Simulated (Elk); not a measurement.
## AlP under changes of volume

One of the cells (20.246 Å³/atom); the others are scaled copies at fixed shape and fractional positions:

```
P Al
1.0
     0.00000    2.72550    2.72550
     2.72550    0.00000    2.72550
     2.72550    2.72550    0.00000
P Al
1 1
Direct
  0.75000 0.75000 0.75000
  0.00000 0.00000 0.00000
```

* Program: Elk 11.2.3 (patched build)
* Functional: LDA
* Potentials or basis: APW+lo converged
* rgkmax: 10
* k mesh: 8 × 8 × 8
* Occupations: fermi-dirac, width 0.05 eV
* Spin: no spin polarisation

```csv
volume (Å³/atom),energy over the lowest point (meV/atom),gap on the mesh (eV)
19.031,15.42,1.31
19.436,5.09,1.36
19.841,?,?
20.246,0.00,1.44
20.651,4.24,1.47
21.056,12.42,1.51
21.461,24.14,1.54
```

Question: What does the run at 19.841 Å³/atom give?

Answer: Energy over the lowest point 0.12 meV/atom; gap on the mesh 1.40 eV.

Worked out: A Birch-Murnaghan fit of order 3 (a polynomial in V^(-2/3)) to the other rows has its minimum at 20.05 Å³/atom with B0 = V·E''(V) = 90 GPa and B' = 4.1. It gives 0.13 meV/atom at 19.841 Å³/atom, against the run's 0.12. A straight line through the other rows of the gap, of slope 1.9 eV per unit of ln V, gives 1.40 eV, against the run's 1.40.

Energies are extrapolated to zero smearing.

Caveats: some core charge leaks from the spheres.

A mesh can miss the band edges.

Cost: 7 timed runs behind this (LDA equation of state; inputs of 2 atoms) took 1.8 to 2.3 min of wall time each (median 1.9 min), on 4 threads of Intel Xeon at 2.5 GHz (Skylake/Cascade Lake). Launch command: `OMP_NUM_THREADS=4 elk`. The hosts were shared, so the times are rough.
